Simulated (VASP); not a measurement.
# Cu2O (Cuprite) (Pn-3m) in VASP: settings compared, part 2 of 2

VASP 6.6.1.

### 3 Dielectric tensor, PBE

INCAR

```
SYSTEM = Cu2O
PREC = Accurate ; ENCUT = 520
EDIFF = 1E-8 ; ISMEAR = 0
SIGMA = 0.03 ; LREAL = .False.
LASPH = .True. ; NELM = 80
ALGO = Fast ; ISIF = 2
LWAVE = .False. ; LCHARG = .False.
GGA = PE ; LEPSILON = .True.
KPAR = 2
```

KPOINTS

```
Automatic mesh
0
Monkhorst
  8 8 8
  0 0 0
```

POSCAR

```
Cu2O                                    
1.0
    4.2311326687      0.0000000000      0.0000000000
    0.0000000000      4.2311326687      0.0000000000
    0.0000000000      0.0000000000      4.2311326687
  Cu              O             
     4     2
Direct
     0.2500000000000000    0.2500000000000000    0.2500000000000000
     0.2500000000000000    0.7500000000000000    0.7500000000000000
     0.7500000000000000    0.7500000000000000    0.2500000000000000
     0.7500000000000000    0.2500000000000000    0.7500000000000000
     0.0000000000000000    0.0000000000000000    0.0000000000000000
     0.5000000000000000    0.5000000000000000    0.5000000000000000
```

Potentials or basis: VASP PAW PBE potentials, release 64 (Cu, O).

Run with:

```
cat potpaw_PBE.64/Cu/POTCAR potpaw_PBE.64/O/POTCAR > POTCAR
mpirun -np 2 vasp_std > vasp.out
```

OUTCAR:

```text
SYSTEM = Cu2O
   PREC = Accurate
   ENCUT = 520
   EDIFF = 1E-8
   ISMEAR = 0
   LREAL = .False.
   LASPH = .True.
   NELM = 80
   ISIF = 2
   GGA = PE
   LEPSILON = .True.

 ion  position               nearest neighbor table
   1  0.250  0.250  0.250-   5 1.83   6 1.83
   2  0.250  0.750  0.750-   5 1.83   6 1.83
   3  0.750  0.750  0.250-   5 1.83   6 1.83
   4  0.750  0.250  0.750-   5 1.83   6 1.83
   5  0.000  0.000  0.000-   1 1.83   2 1.83   3 1.83   4 1.83
   6  0.500  0.500  0.500-   1 1.83   2 1.83   3 1.83   4 1.83

  LATTYP: Found a simple cubic cell.
 ALAT       =     4.2311326687

  Lattice vectors:

 A1 = (   4.2311326687,   0.0000000000,   0.0000000000)
 A2 = (   0.0000000000,   4.2311326687,   0.0000000000)
 A3 = (   0.0000000000,   0.0000000000,   4.2311326687)

Analysis of symmetry for initial positions (statically):
=====================================================================
 Subroutine PRICEL returns:
 Original cell was already a primitive cell.

 Routine SETGRP: Setting up the symmetry group for a
 simple cubic supercell.

 Subroutine GETGRP returns: Found 48 space group operations
 (whereof 24 operations were pure point group operations)
[... 961 lines left out ...]
    -0.00203 -0.00000  0.00000           (  0.00009  0.00000  0.00000)
     0.00000 -0.00203  0.00000           (  0.00000  0.00009  0.00000)
     0.00000  0.00000  0.00985           (  0.00000  0.00000  0.00069)

 PIEZOELECTRIC TENSOR FIELD DIRECTION 3  (C/m^2)
 -----------------------------------------------------------------------------
    -0.00043 -0.00000  0.00000
     0.00000 -0.00043  0.00000
     0.00000  0.00000  0.00208

 MACROSCOPIC STATIC DIELECTRIC TENSOR (including local field effects in DFT)
 ------------------------------------------------------
           8.979581    -0.000000     0.000000
           0.000000     8.979581     0.000000
           0.000000    -0.000000     8.979581
 ------------------------------------------------------

 PIEZOELECTRIC TENSOR (including local field effects)  for field in x, y, z        (e  Angst)
          XX          YY          ZZ          XY          YZ          ZX
  --------------------------------------------------------------------------------
  x    -0.00000     0.00000     0.00000     0.00000    -0.00000     0.00000
  y     0.00000     0.00000     0.00000     0.00000     0.00000     0.00000
  z    -0.00000     0.00000    -0.00000    -0.00000     0.00000     0.00000

 PIEZOELECTRIC TENSOR (including local field effects)  for field in x, y, z        (C/m^2)
          XX          YY          ZZ          XY          YZ          ZX
  --------------------------------------------------------------------------------
  x    -0.00000     0.00000     0.00000     0.00000    -0.00000     0.00000
  y     0.00000     0.00000     0.00000     0.00000     0.00000     0.00000
  z    -0.00000     0.00000    -0.00000    -0.00000     0.00000     0.00000

 BORN EFFECTIVE CHARGES (including local field effects) (in |e|, cummulative output)
 ---------------------------------------------------------------------------------
 ion    1
    1     0.82512     0.39475     0.39475
    2     0.39475     0.82512     0.39475
    3     0.39475     0.39475     0.82512
 ion    2
    1     0.82512    -0.39475    -0.39475
    2    -0.39475     0.82512     0.39475
    3    -0.39475     0.39475     0.82512
 ion    3
    1     0.82512     0.39475    -0.39475
    2     0.39475     0.82512    -0.39475
    3    -0.39475    -0.39475     0.82512
 ion    4
    1     0.82512    -0.39475     0.39475
    2    -0.39475     0.82512    -0.39475
    3     0.39475    -0.39475     0.82512
 ion    5
    1    -1.65025     0.00000    -0.00000
    2     0.00000    -1.65025     0.00000
    3    -0.00000     0.00000    -1.65025
 ion    6
    1    -1.65025     0.00000     0.00000
    2    -0.00000    -1.65025    -0.00000
    3    -0.00000     0.00000    -1.65025
```

Run time: 2.8 min. Hardware: 2 MPI ranks of AMD EPYC 9R45 (Zen 5), shared host; peak memory 0.36 GiB.

What came out:

```
Electronic dielectric tensor (diagonal) : 8.98
Born charges (mean of the diagonal)     : Cu +0.83; O -1.65 e
```

Levels at points of the mesh, in eV from the valence-band top:
```csv
k point,band 25,band 26,band 27,band 28,band 29,band 30,band 31,band 32
"(0.06, 0.06, 0.06)",-1.61,-0.25,-0.25,0.00,0.72,1.60,1.60,7.60
```

Electronic dielectric tensor:
```
8.98 0.00 0.00
0.00 8.98 0.00
0.00 0.00 8.98
```

Born effective charge tensors (e):
atom 1, Cu
```
0.83 0.39 0.39
0.39 0.83 0.39
0.39 0.39 0.83
```
atom 2, Cu
```
 0.83 -0.39 -0.39
-0.39  0.83  0.39
-0.39  0.39  0.83
```
atom 3, Cu
```
 0.83  0.39 -0.39
 0.39  0.83 -0.39
-0.39 -0.39  0.83
```
atom 4, Cu
```
 0.83 -0.39  0.39
-0.39  0.83 -0.39
 0.39 -0.39  0.83
```
atom 5, O
```
-1.65  0.00  0.00
 0.00 -1.65  0.00
 0.00  0.00 -1.65
```
atom 6, O
```
-1.65  0.00  0.00
 0.00 -1.65  0.00
 0.00  0.00 -1.65
```

### 4 Optical spectrum, PBE

INCAR

```
SYSTEM = Cu2O
PREC = Accurate ; ENCUT = 520
EDIFF = 1E-6 ; ISMEAR = 0
SIGMA = 0.03 ; LREAL = .False.
LASPH = .True. ; NELM = 80
ALGO = Fast ; ISIF = 2
LWAVE = .False. ; LCHARG = .False.
GGA = PE ; LOPTICS = .True.
NBANDS = 52 ; NEDOS = 1000
CSHIFT = 0.05 ; KPAR = 2
```

KPOINTS

```
Automatic mesh
0
Gamma
  6 6 6
  0 0 0
```

POSCAR is that of step 3.

Potentials or basis: VASP PAW PBE potentials, release 64 (Cu, O).

Run with:

```
cat potpaw_PBE.64/Cu/POTCAR potpaw_PBE.64/O/POTCAR > POTCAR
mpirun -np 2 vasp_std > vasp.out
```

OUTCAR:

```text
SYSTEM = Cu2O
   PREC = Accurate
   ENCUT = 520
   EDIFF = 1E-6
   ISMEAR = 0
   LREAL = .False.
   LASPH = .True.
   NELM = 80
   ISIF = 2
   GGA = PE

 ion  position               nearest neighbor table
   1  0.250  0.250  0.250-   5 1.83   6 1.83
   2  0.250  0.750  0.750-   5 1.83   6 1.83
   3  0.750  0.750  0.250-   5 1.83   6 1.83
   4  0.750  0.250  0.750-   5 1.83   6 1.83
   5  0.000  0.000  0.000-   1 1.83   2 1.83   3 1.83   4 1.83
   6  0.500  0.500  0.500-   1 1.83   2 1.83   3 1.83   4 1.83

  LATTYP: Found a simple cubic cell.
 ALAT       =     4.2311326687

[... 1102 lines left out ...]
     0.54331     0.00000     0.00000     0.00000     0.00000     0.00000     0.00000
     1.08662     0.02517     0.02517     0.02517    -0.00000     0.00000     0.00000
     1.62994     1.16951     1.16951     1.16951     0.00000     0.00000    -0.00000
     2.17325     2.56541     2.56541     2.56541    -0.00000     0.00000     0.00000
     2.71656    12.11818    12.11818    12.11818     0.00000     0.00000     0.00000
[... 92 lines left out ...]
    53.24454     0.00000     0.00000     0.00000     0.00000     0.00000     0.00000
    53.78786     0.00000     0.00000     0.00000     0.00000     0.00000     0.00000

  frequency dependent      REAL DIELECTRIC FUNCTION (independent particle, no local field effects) density-density
     E(ev)        X           Y           Z          XY          YZ          ZX
  --------------------------------------------------------------------------------------------------------------
     0.00000    10.03791    10.03791    10.03791     0.00000     0.00000     0.00000
     0.54331    10.55713    10.55713    10.55713     0.00000     0.00000     0.00000
     1.08662    15.31147    15.31147    15.31147     0.00000     0.00000     0.00000
     1.62994    16.21785    16.21785    16.21785     0.00000     0.00000     0.00000
     2.17325    14.18900    14.18900    14.18900     0.00000     0.00000     0.00000
     2.71656    16.46355    16.46355    16.46355     0.00000     0.00000     0.00000
[... 92 lines left out ...]
    53.24454     0.88088     0.88088     0.88088    -0.00000    -0.00000    -0.00000
    53.78786     0.88353     0.88353     0.88353    -0.00000    -0.00000    -0.00000

  frequency dependent IMAGINARY DIELECTRIC FUNCTION (independent particle, no local field effects) current-current
     E(ev)      X         Y         Z        XY        YZ        ZX
  --------------------------------------------------------------------------------------------------------------
     0.00000     0.00000     0.00000     0.00000     0.00000    -0.00000     0.00000
     0.54331     0.00000     0.00000     0.00000    -0.00000    -0.00000     0.00000
     1.08662     0.02974     0.02974     0.02974    -0.00000    -0.00000     0.00000
     1.62994     1.26900     1.26900     1.26900    -0.00000    -0.00000    -0.00000
     2.17325     2.64757     2.64757     2.64757    -0.00000     0.00000     0.00000
     2.71656    12.24328    12.24328    12.24328     0.00000    -0.00000    -0.00000
[... 92 lines left out ...]
    53.24454    -0.00000    -0.00000    -0.00000    -0.00000    -0.00000     0.00000
    53.78786    -0.00000    -0.00000    -0.00000    -0.00000    -0.00000     0.00000

  frequency dependent      REAL DIELECTRIC FUNCTION (independent particle, no local field effects) current-current
     E(ev)        X           Y           Z          XY          YZ          ZX
  --------------------------------------------------------------------------------------------------------------
     0.00000    10.02808    10.02808    10.02808    -0.00000     0.00000    -0.00000
     0.54331    10.53833    10.53833    10.53833    -0.00000     0.00000    -0.00000
     1.08662    15.05313    15.05313    15.05313    -0.00000     0.00000    -0.00000
     1.62994    15.84816    15.84816    15.84816    -0.00000     0.00000    -0.00000
     2.17325    14.00329    14.00329    14.00329    -0.00000    -0.00000    -0.00000
     2.71656    16.11548    16.11548    16.11548    -0.00000    -0.00000    -0.00000
[... 92 lines left out ...]
    53.24454     0.88088     0.88088     0.88088     0.00000     0.00000    -0.00000
    53.78786     0.88354     0.88354     0.88354     0.00000     0.00000    -0.00000
```

stdout:

```text
POSCAR found type information on POSCAR CuO
 POSCAR found :  2 types and       6 ions
 scaLAPACK will be used
 LDA part: xc-table for (Slater+PW92), standard interpolation
 POSCAR, INCAR and KPOINTS ok, starting setup
 FFT: planning ... GRIDC
 FFT: planning ... GRID_SOFT
 FFT: planning ... GRID
 WAVECAR not read
 entering main loop
 optical routines
 imaginary and real dielectric function
 recalculating local potential from charge density
 direction            1
 direction            2
 direction            3
```

Wall time 20 s (2 MPI ranks of AMD EPYC 9R45 (Zen 5), shared host); peak memory 0.25 GiB.

What came out:

```
Free energy            : -27.1996 eV
Pressure               : 6.7 GPa
Band gap on the k mesh : 0.59 eV, direct
```

Dielectric function (mean over the directions given):
| energy (eV) | real part | imaginary part |
| --- | --- | --- |
| 0.27 | 10.15 | 0.00 |
| 1.30 | 7.66 | 0.00 |
| 2.34 | 7.39 | 2.77 |
| 3.37 | 7.04 | 11.59 |
| 4.40 | 0.63 | 7.46 |
| 5.43 | -0.44 | 2.60 |
| 6.47 | -0.54 | 2.58 |
| 7.50 | 0.61 | 2.09 |
| 8.53 | -0.04 | 3.98 |
| 9.56 | 0.55 | 2.53 |
| 10.65 | 0.37 | 0.87 |
| 11.68 | -0.08 | 1.43 |
| 12.71 | 0.49 | 1.27 |
| 13.75 | 0.24 | 1.22 |
| 14.78 | 0.41 | 1.16 |
| 15.81 | 0.22 | 0.93 |
| 16.84 | 0.33 | 0.95 |
| 17.88 | 0.31 | 1.30 |
| 18.91 | 0.10 | 1.02 |
| 19.99 | 0.21 | 0.93 |

Caveat: spectra need much finer meshes, so this one isn't converged; independent-particle spectra lack excitons.

### 5 Summary

```csv
task,level,k mesh,further INCAR settings,monkhorst-Pack mesh,gap on the mesh (eV)
band structure,TB-mBJ,6 × 6 × 6,ALGO = Normal; EDIFF = 1e-06,-,0.84
dielectric tensor,PBE,8 × 8 × 8,ALGO = Fast; EDIFF = 1e-08,yes,-
optical spectrum,PBE,6 × 6 × 6,ALGO = Fast; EDIFF = 1e-06; NBANDS = 52,-,0.59
```

Alike in all rows: potentials or basis VASP PAW PBE potentials, release 64 (Cu, O); no spin polarisation; cell as given; cutoff (eV) 520; smearing gaussian 0.03 eV.

Caveats: the PAW data sets were made with another functional, which shifts forces and pressure a little (some runs); spectra need much finer meshes, so this one isn't converged (some runs); independent-particle spectra lack excitons (some runs).

Total energies depend on the potentials used, so only differences within one code and one set of settings carry meaning.

### 6 Comparison with measurements

Step 2. A measured gap of Cu2O is 2.17 eV (direct; quoted in “Importance of surface oxygen vacancies for ultrafast hot carrier relaxation and transport in Cu2O”, 2021, arxiv:2103.03167); the calculated 0.84 eV misses it by -1.33 eV. So large a miss can be the level of theory's own, or it may mean another phase, state or a wrong row. The value is that of TB-mBJ, without temperature or zero-point motion.

Step 4. Measured gap of Cu2O: 2.17 eV (direct; quoted in “Importance of surface oxygen vacancies for ultrafast hot carrier relaxation and transport in Cu2O”, 2021, arxiv:2103.03167). This calculation gives 0.59 eV (-1.58 eV). So large a miss can be the level of theory's own, or it may mean another phase, state or a wrong row. The value is that of PBE on a finite k mesh, which can miss the band edges, without temperature or zero-point motion. Semilocal functionals fall short of measured gaps as a rule.
